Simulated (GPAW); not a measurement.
# SiRu (Pm-3m) in GPAW: settings compared

One crystal, SiRu, is run at these levels: revTPSS+D4+U, PBE+D3(BJ)+U; tasks: band structure.

All numbers are computed with GPAW 26.7.0; they aren't measurements. Logs are shortened: lines on timing, memory, paths and dates and some standing lists are left out, and cuts for length are marked. The log counts tension as positive stress, the text compression.

## 1. The undisturbed crystal

Symmetry: Pm-3m, No. 221, cubic system. Conventional cell: a = 2.916 Å, b = 2.916 Å, c = 2.916 Å, α = 90.00°, β = 90.00°, γ = 90.00°. Ru (site symmetry m-3m) has 8 Si at 2.53 Å as nearest neighbours. Si (site symmetry m-3m) has 8 Ru at 2.53 Å as nearest neighbours.

The cell comes from a database or a generator and needn't be the stable form of this composition.

## 2. Band structure, revTPSS+D4+U, collinear spin, random start (cell strained at random at fixed volume)

run.py

```python
from ase.calculators.mixing import SumCalculator
from ase.dft.bandgap import bandgap
from ase.io import read, write
from ase.units import Bohr, GPa
from dftd4.ase import DFTD4
from gpaw import GPAW, PW
from gpaw.elf import elf_from_dft_calculation

atoms = read('POSCAR')
atoms.set_initial_magnetic_moments([-0.35, 0.0])

calc = GPAW(mode=PW(600),
            xc='MGGA_X_REVTPSS+MGGA_C_REVTPSS',
            kpts={'size': (5, 5, 5), 'gamma': True},
            occupations={'name': 'fermi-dirac', 'width': 0.05},
            setups={'Ru': ':d,4.5'},
            nbands=20,
            convergence={'density': 1e-05, 'energy': 1e-05},
            maxiter=150,
            txt='gpaw.txt')
atoms.calc = SumCalculator([calc, DFTD4(method='revtpss')])
energy = atoms.get_potential_energy()
forces = atoms.get_forces()
stress = atoms.get_stress()
calc.write('gs.gpw')
write('result.traj', atoms)
print(f'Energy: {energy:.6f} eV')
print('Forces (eV/A):')
print(forces.round(4))
print('Stress (GPa):', (stress / GPa).round(3))
print('Moments:', calc.get_magnetic_moments().round(3))
print('Fermi level:', round(calc.get_fermi_level(), 4), 'eV')
print(f'Gap: {bandgap(calc)[0]:.4f} eV, direct: {bandgap(calc, direct=True)[0]:.4f} eV')

# fields on the real-space grid
write('density.cube', atoms, data=calc.get_pseudo_density() * Bohr**3)
write('potential.cube', atoms, data=calc.get_electrostatic_potential())
write('spin.cube', atoms, data=(calc.get_pseudo_density(spin=0) - calc.get_pseudo_density(spin=1)) * Bohr**3)
write('elf.cube', atoms, data=elf_from_dft_calculation(calc).data)

path = atoms.cell.bandpath('XGY,LGZ,NGM,RG', npoints=60, eps=1e-4)
bs_calc = calc.fixed_density(kpts=path, symmetry='off', nbands=30,
                             convergence={'bands': 'CBM+6.0', 'eigenstates': 1e-6}, txt='bands.txt')
bs = bs_calc.band_structure()
bs.write('bs.json')
print(f'Gap on the path: {bandgap(bs_calc)[0]:.4f} eV')
```

POSCAR

```
SiRu
1.0
    2.9047540000     -0.0443370000     -0.0204530000
   -0.0443370000      2.9245010000     -0.0432900000
   -0.0204530000     -0.0432900000      2.9206230000
Ru Si
1 1
Direct
    0.0000000000      0.0000000000      0.0000000000
    0.5000000000      0.5000000000      0.5000000000
```

Potentials or basis: GPAW PAW data sets (gpaw-data 1.2.1), pw.

The run is started by

```console
> OMP_NUM_THREADS=1 python run.py
```

gpaw.txt:

```text
__  _  _
 | _ |_)|_||  |
 |__||  | ||/\| - 26.7.0

Input parameters:
  mode=PW(ecut=600.0),
  convergence={'density': 1e-05, 'energy': 1e-05},
  kpts=MonkhorstPack(size=(5, 5, 5), gamma=True),
  maxiter=150,
  nbands=20,
  occupations=Occupations(name='fermi-dirac', width=0.05),
  setups={'Ru': ':d,4.5'},
  xc=XC(name='MGGA_X_REVTPSS+MGGA_C_REVTPSS')

Diagonalizing LCAO Hamiltonian
Converting LCAO to pw mode

           Si

       Ru

Atoms  # Å, Bohr magnetons
|   | symbol |        x |        y |        z |    initial magnetic moments |
|---|--------|----------|----------|----------|-----------------------------|
| 0 |     Ru | 0.000000 | 0.000000 | 0.000000 | ( 0.0000,  0.0000, -0.3500) |
| 1 |     Si | 1.419982 | 1.418437 | 1.428440 | ( 0.0000,  0.0000,  0.0000) |

Unit cell  # Å
| periodic |         x |         y |         z |  lengths |    angles |
|----------|-----------|-----------|-----------|----------|-----------|
|      yes |  2.904754 | -0.044337 | -0.020453 | 2.905164 | 91.690926 |
|      yes | -0.044337 |  2.924501 | -0.043290 | 2.925157 | 90.791516 |
|      yes | -0.020453 | -0.043290 |  2.920623 | 2.921015 | 91.736833 |

Number of symmetries: 2
Symmetry operations  # r_c * U_cc + t_c -> r_c
|   | kind |            matrix            |
|---|------|------------------------------|
| 0 |  E   |  1, 0, 0,  0, 1, 0,  0, 0, 1 |
| 1 |  i   | -1, 0, 0,  0,-1, 0,  0, 0,-1 |

BZ-sampling:
  Number of BZ points: 125
  Number of IBZ points: 63

  Monkhorst-Pack size: [5, 5, 5]
  Monkhorst-Pack shift: [0, 0, 0]

K-points  # in reciprocal-cell coordinates
|     |                                coordinates |     weight |
|-----|--------------------------------------------|------------|
|   0 | (  0.00000000,   0.00000000,   0.00000000) | 0.00800000 |
|   1 | (  0.00000000,   0.00000000,   0.20000000) | 0.01600000 |
|   2 | (  0.00000000,   0.00000000,   0.40000000) | 0.01600000 |
|   3 | (  0.00000000,   0.20000000,  -0.40000000) | 0.01600000 |
|   4 | (  0.00000000,   0.20000000,  -0.20000000) | 0.01600000 |
|   5 | (  0.00000000,   0.20000000,   0.00000000) | 0.01600000 |
|   6 | (  0.00000000,   0.20000000,   0.20000000) | 0.01600000 |
|   7 | (  0.00000000,   0.20000000,   0.40000000) | 0.01600000 |
|   8 | (  0.00000000,   0.40000000,  -0.40000000) | 0.01600000 |
|   9 | (  0.00000000,   0.40000000,  -0.20000000) | 0.01600000 |
| ... |                                            |            |
|  62 | (  0.40000000,   0.40000000,   0.40000000) | 0.01600000 |

Plane wave coefficients: 838
Cutoff: 600.0 eV

Spin-components: 2 (collinear spins)
Bands:           20
Projectors:      11
Spin-degeneracy: 1
Datatype:        complex128

Density:
  Valence electrons: 20.0
  Components: 2
  Grid points: [18 18 18]
  Charge: 0.0  # |e|

Potential:
  Grid points: [18 18 18]

species:
  Ru:
    name:    Ruthenium
    Z:       44.0
    valence: 16
    core:    28
    charge:  0.0  # [|e|]
    Hubbard: {U: 4.5,  # eV
              l: 2,
              scale: True}
    compensation charges:
      type: gauss
      rc: 0.39  # [Å]
      lmax: 2
    cutoffs:
      filter: 2.16  # [Å]
      core: 1.30  # [Å]
    projectors
    | kind |    occ | energy [eV] | rcut [Å] |
    |------|--------|-------------|----------|
    |   4s |  2.000 |     -76.316 |    1.281 |
    |   5s |  1.000 |      -4.236 |    1.281 |
    |   4p |  6.000 |     -46.423 |    1.286 |
    |   5p |  0.000 |      -0.913 |    1.286 |
    |   4d |  7.000 |      -5.203 |    1.254 |
    |    d |        |      22.008 |    1.254 |

    Using partial waves for Ru as LCAO basis

  Si:
    name:    Silicon
    Z:       14.0
    valence: 4
    core:    10
    charge:  0.0  # [|e|]
    compensation charges:
      type: gauss
      rc: 0.33  # [Å]
      lmax: 2
    cutoffs:
      filter: 1.86  # [Å]
      core: 2.06  # [Å]
    projectors
    | kind |    occ | energy [eV] | rcut [Å] |
    |------|--------|-------------|----------|
    |   3s |  2.000 |     -10.812 |    1.058 |
    |   3p |  2.000 |      -4.081 |    1.058 |
    |    s |        |      16.399 |    1.058 |
    |    p |        |      23.130 |    1.058 |
    |    d |        |       0.000 |    1.058 |

    Using partial waves for Si as LCAO basis

Reference energy: -131131.469233  # eV

eigensolver:
  PPCG
  Converge bands: occupied
  niter=2

density mixing:
  MSR1-Mixer
  Pratt-step length: 0.05
  Maximum mixing coefficient: 0.75
  Old densities: 10
  SVD Regularization: 0.005
  Good broyden scale: 1.0
  Trust region scale: 1.0
  Backstep threshold: 4.0
  History deletion threshold: 6.0
  Fourier metric: weight=20.0, sigma=0.015

occupation numbers:
  Fermi-Dirac:
    width: 0.0500  # eV

poisson solver:
  ecut: 4800.0  # eV

xc functional:
  name: MGGA_X_REVTPSS+MGGA_C_REVTPSS with 2 nearest neighbor stencil

convergence criteria:
- Maximum integral of absolute [dens]ity change: 1e-05 electrons / valence electron
- Maximum [total energy] change in last 3 cyles: 1e-05 eV / valence electron
- Maximum integral of absolute [eigenst]ate change: 4e-08 eV^2 / valence electron
maximum number of iterations: 150

SCF iterations
|iter     | |      energy | eigst |  dens |  magmom |
|---------|-|-------------|-------|-------|---------|
|iter:   1| | 1527.339475 | +5.42 |       |  -0.3471|
|iter:   2| |    3.439977 | +2.86 | -0.30 |  -0.3087|
|iter:   3| |    2.751566 | +0.05 | -1.03 |  -0.2977|
|iter:   4| |    3.031326 | -1.52 | -1.07 |  -0.2625|
|iter:   5| |    3.064084 | -1.86 | -1.23 |  -0.2148|
|iter:   6| |    2.748314 | -1.65 | -1.34 |  -0.2256|
|iter:   7| |    2.760547 | -1.99 | -1.25 |  -0.0932|
|iter:   8| |    2.675703 | -2.30 | -1.56 |  +0.0392|
|iter:   9| |    2.676666 | -3.00 | -1.65 |  +0.0293|
|iter:  10| |    2.681143 | -3.01 | -1.67 |  +0.0230|
[... 74 further cycles ...]
|iter:  85| |    2.347190 | -5.62 | -3.28 |  +0.0030|
|iter:  86| |    2.347092 | -6.10 | -3.40 |  +0.0028|
|iter:  87| |    2.347046c| -6.53 | -3.58 |  +0.0024|
|iter:  88| |    2.347023c| -7.08 | -3.84 |  +0.0021|
|iter:  89| |    2.347003c| -6.75 | -4.02 |  +0.0014|
|iter:  90| |    2.346993c| -6.93 | -4.21 |  +0.0007|
|iter:  91| |    2.346988c| -7.71c| -4.46 |  +0.0004|
|iter:  92| |    2.346985c| -8.04c| -4.70 |  +0.0002|
|iter:  93| |    2.346985c| -8.54c| -4.91 |  +0.0002|
|iter:  94| |    2.346985c| -8.03c| -5.07c|  +0.0001|

Converged in 94 steps
Energy contributions relative to reference atoms: (reference = -131131.469233)

Energy contributions:
  Kinetic:           6.976650
  Coulomb:          -5.974250
  Zero:             -0.366232
  External:          0.000000
  Xc:                1.712324
  Entropy:          -0.003014
  Spinorbit:         0.000000
  ----------------------------
  Free energy:       2.345478
  Extrapolated:      2.346985

dipole moment: (-9.797536, -9.786876, -9.855894)  # |e|*Ang

Total magnetic moment: (0.000000, 0.000000, 0.000114)

Local magnetic moments
|        x |        y |         z |
|----------|----------|-----------|
| 0.000000 | 0.000000 |  0.000185 |  # Ru   0
| 0.000000 | 0.000000 | -0.000032 |  # Si   1

Fermi level: 13.061
Eigenvalues  # (at kpt = [0.000, 0.000, 0.000])
| band index |      eig [eV] | occ [0-1] |      eig [eV] | occ [0-1] |
|------------|---------------|-----------|---------------|-----------|
|          0 |       -59.331 |     1.000 |       -59.331 |     1.000 |
|        ... |               |           |               |           |
|          2 |       -29.103 |     1.000 |       -29.103 |     1.000 |
|          3 |       -29.090 |     1.000 |       -29.089 |     1.000 |
|          4 |        -0.010 |     1.000 |        -0.010 |     1.000 |
|          5 |         8.195 |     1.000 |         8.193 |     1.000 |
|          6 |         8.202 |     1.000 |         8.205 |     1.000 |
|          7 |        11.233 |     1.000 |        11.233 |     1.000 |
[... 8 lines left out ...]
|         16 |        31.865 |     0.000 |        31.865 |     0.000 |
|         17 |        32.056 |     0.000 |        32.056 |     0.000 |
|        ... |               |           |               |           |
|         19 |        32.674 |     0.000 |        32.674 |     0.000 |

Gap: 0.178 eV
Transition (v -> c):
  (s=1, k=38, n=9, [0.40, -0.40, -0.40]) -> (s=0, k=42, n=10, [0.40, -0.40, 0.40])
Direct/indirect transitions are different
Direct gap: 0.208 eV
Transition at: (s=1->0, k=38, n=9, [0.40, -0.40, -0.40])

Forces  # eV/Ang
|       x |       y |       z |
|---------|---------|---------|
| 0.00000 | 0.00000 | 0.00000 |  # Ru   0
| 0.00000 | 0.00000 | 0.00000 |  # Si   1

Stress tensor  # eV/Ang^3
|         x |         y |         z |
|-----------|-----------|-----------|
|  0.033115 | -0.008205 | -0.002433 |
| -0.008205 |  0.044981 | -0.007513 |
| -0.002433 | -0.007513 |  0.043233 |

# Writing to gs.gpw (mode='')
```

It took 15 min on 1 thread of Arm Neoverse V2, shared host; peak memory 0.38 GiB.

What came out:

```yaml
Free_energy: 1.1598 eV
Pressure: -13.9 GPa
Band_gap_along_the_path: none (metal or under the smearing width)
Net_moment: 0.00 μB per cell
Dispersion_energy_per_atom: -0.593 eV
```

Stress tensor (GPa, compression positive):
```
-12.77   1.32   0.39
  1.32 -14.67   1.21
  0.39   1.21 -14.39
```

Levels at the corners of the path, in eV from the Fermi level:
Spin up:
```tsv
point	band 7	band 8	band 9	band 10	band 11	band 12	band 13	band 14
X	-4.13	-3.93	-3.76	-1.44	1.59	5.38	8.43	9.00
Γ	-4.86	-1.83	-1.74	-1.70	2.69	2.77	2.91	9.45
Y	-4.17	-3.97	-3.75	-1.45	1.69	5.38	8.41	8.97
L	-4.21	-4.01	-3.30	-3.27	1.15	2.77	5.00	5.94
Γ	-4.86	-1.83	-1.74	-1.70	2.69	2.77	2.91	9.45
Z	-4.22	-3.91	-3.30	-3.24	1.13	2.76	4.99	5.98
N	-7.47	-3.26	1.21	1.26	2.80	3.00	3.57	5.73
Γ	-4.86	-1.83	-1.74	-1.70	2.69	2.77	2.91	9.45
M	-4.07	-4.00	-3.76	-1.43	1.57	5.37	8.58	8.85
R	-4.24	-3.94	-3.24	-3.20	1.09	2.78	4.91	6.10
Γ	-4.86	-1.83	-1.74	-1.70	2.69	2.77	2.91	9.45
```
Spin down:
```csv
point,band 7,band 8,band 9,band 10,band 11,band 12,band 13,band 14
X,-4.13,-3.93,-3.76,-1.44,1.58,5.38,8.43,9.00
Γ,-4.86,-1.83,-1.74,-1.70,2.69,2.77,2.91,9.46
Y,-4.17,-3.97,-3.75,-1.45,1.69,5.38,8.41,8.97
L,-4.21,-4.01,-3.30,-3.26,1.15,2.77,5.00,5.94
Γ,-4.86,-1.83,-1.74,-1.70,2.69,2.77,2.91,9.46
Z,-4.22,-3.91,-3.30,-3.24,1.13,2.76,4.99,5.98
N,-7.47,-3.26,1.21,1.26,2.80,3.00,3.57,5.73
Γ,-4.86,-1.83,-1.74,-1.70,2.69,2.77,2.91,9.46
M,-4.07,-4.00,-3.76,-1.43,1.57,5.37,8.58,8.85
R,-4.24,-3.94,-3.24,-3.20,1.09,2.78,4.91,6.10
Γ,-4.86,-1.83,-1.74,-1.70,2.69,2.77,2.91,9.46
```

Caveat: the k mesh is coarse (spacing up to 0.43 Å⁻¹), so the values aren't converged; the PAW data sets were made with another functional, which shifts forces and pressure a little; pairwise dispersion overbinds metals, which lowers pressure and volume; the U is typed as a test and isn't derived for this compound. The state reached can hang on the start; a lower one may exist.

## 3. Band structure, PBE+D3(BJ)+U (cell strained at random at fixed volume)

run.py

```python
from ase.calculators.mixing import SumCalculator
from ase.dft.bandgap import bandgap
from ase.io import read, write
from ase.units import Bohr, GPa
from dftd3.ase import DFTD3
from gpaw import GPAW, PW
from gpaw.elf import elf_from_dft_calculation

atoms = read('SiRu.cif')

calc = GPAW(mode=PW(600),
            xc='PBE',
            kpts={'size': (7, 7, 7), 'gamma': True},
            occupations={'name': 'fermi-dirac', 'width': 0.05},
            setups={'Ru': ':d,6.2'},
            nbands=20,
            convergence={'density': 1e-05, 'energy': 1e-05},
            maxiter=150,
            txt='gpaw.txt')
atoms.calc = SumCalculator([calc, DFTD3(method='pbe', damping='d3bj')])
energy = atoms.get_potential_energy()
forces = atoms.get_forces()
stress = atoms.get_stress()
calc.write('gs.gpw')
write('result.traj', atoms)
print(f'Energy: {energy:.6f} eV')
print('Forces (eV/A):')
print(forces.round(4))
print('Stress (GPa):', (stress / GPa).round(3))
print('Fermi level:', round(calc.get_fermi_level(), 4), 'eV')
print(f'Gap: {bandgap(calc)[0]:.4f} eV, direct: {bandgap(calc, direct=True)[0]:.4f} eV')

# fields on the real-space grid
write('density.cube', atoms, data=calc.get_pseudo_density() * Bohr**3)
write('potential.cube', atoms, data=calc.get_electrostatic_potential())
write('elf.cube', atoms, data=elf_from_dft_calculation(calc).data)

path = atoms.cell.bandpath('XGY,LGZ,NGM,RG', npoints=80, eps=1e-4)
bs_calc = calc.fixed_density(kpts=path, symmetry='off', nbands=30,
                             convergence={'bands': 'CBM+6.0', 'eigenstates': 1e-6}, txt='bands.txt')
bs = bs_calc.band_structure()
bs.write('bs.json')
print(f'Gap on the path: {bandgap(bs_calc)[0]:.4f} eV')
```

SiRu.cif

```cif
data_SiRu
_cell_length_a 2.90516435
_cell_length_b 2.92515741
_cell_length_c 2.92101542
_cell_angle_alpha 91.69092633
_cell_angle_beta 90.79151630
_cell_angle_gamma 91.73683349
_space_group_name_H-M_alt 'P1'
_space_group_name_Hall 'P 1'
_space_group_IT_number 1
loop_
_space_group_symop_operation_xyz
'x,y,z'
loop_
_atom_site_label
_atom_site_type_symbol
_atom_site_symmetry_multiplicity
_atom_site_Wyckoff_symbol
_atom_site_fract_x
_atom_site_fract_y
_atom_site_fract_z
_atom_site_occupancy
Ru1 Ru 1 a 0.0000000000 0.0000000000 0.0000000000 1
Si1 Si 1 a 0.5000000000 0.5000000000 0.5000000000 1
```

Potentials or basis: GPAW PAW data sets (gpaw-data 1.2.1), pw.

The run is started by

```console
> OMP_NUM_THREADS=1 python run.py
```

Run time: 73 s. Hardware: 1 thread of Arm Neoverse V2, shared host; peak memory 0.28 GiB.

The run converged. Its results:

- Free energy: -11.5298 eV
- Pressure: -8.0 GPa
- Band gap along the path: none (metal or under the smearing width)
- Dispersion energy per atom: -0.587 eV

Stress tensor (GPa, compression positive):
```
-6.71  1.54  0.41
 1.54 -8.85  1.46
 0.41  1.46 -8.44
```

Levels at the corners of the path, in eV from the Fermi level:
```csv
point,band 6,band 7,band 8,band 9,band 10,band 11,band 12,band 13,band 14,band 15
X,-8.07,-4.71,-4.52,-3.62,-2.17,1.81,5.47,8.13,8.67,9.48
Γ,-4.72,-4.71,-2.49,-2.45,-2.43,2.63,2.71,2.85,9.53,9.60
Y,-8.07,-4.68,-4.47,-3.66,-2.16,1.72,5.47,8.14,8.70,9.51
L,-4.21,-4.11,-4.00,-3.94,-3.87,1.32,2.26,5.02,5.84,12.24
Γ,-4.72,-4.71,-2.49,-2.45,-2.43,2.63,2.71,2.85,9.53,9.60
Z,-4.33,-4.12,-3.93,-3.90,-3.81,1.27,2.26,4.92,5.99,12.21
N,-7.98,-7.83,-3.33,1.38,1.42,2.83,3.03,3.61,5.27,5.43
Γ,-4.72,-4.71,-2.49,-2.45,-2.43,2.63,2.71,2.85,9.53,9.60
M,-8.07,-4.62,-4.51,-3.66,-2.16,1.70,5.46,8.29,8.54,9.54
R,-4.32,-4.10,-3.95,-3.90,-3.85,1.29,2.25,5.01,5.88,12.25
Γ,-4.72,-4.71,-2.49,-2.45,-2.43,2.63,2.71,2.85,9.53,9.60
```

Caveat: U without spin polarisation on a metal has little footing; pairwise dispersion overbinds metals, which lowers pressure and volume; the U is typed as a test and isn't derived for this compound.
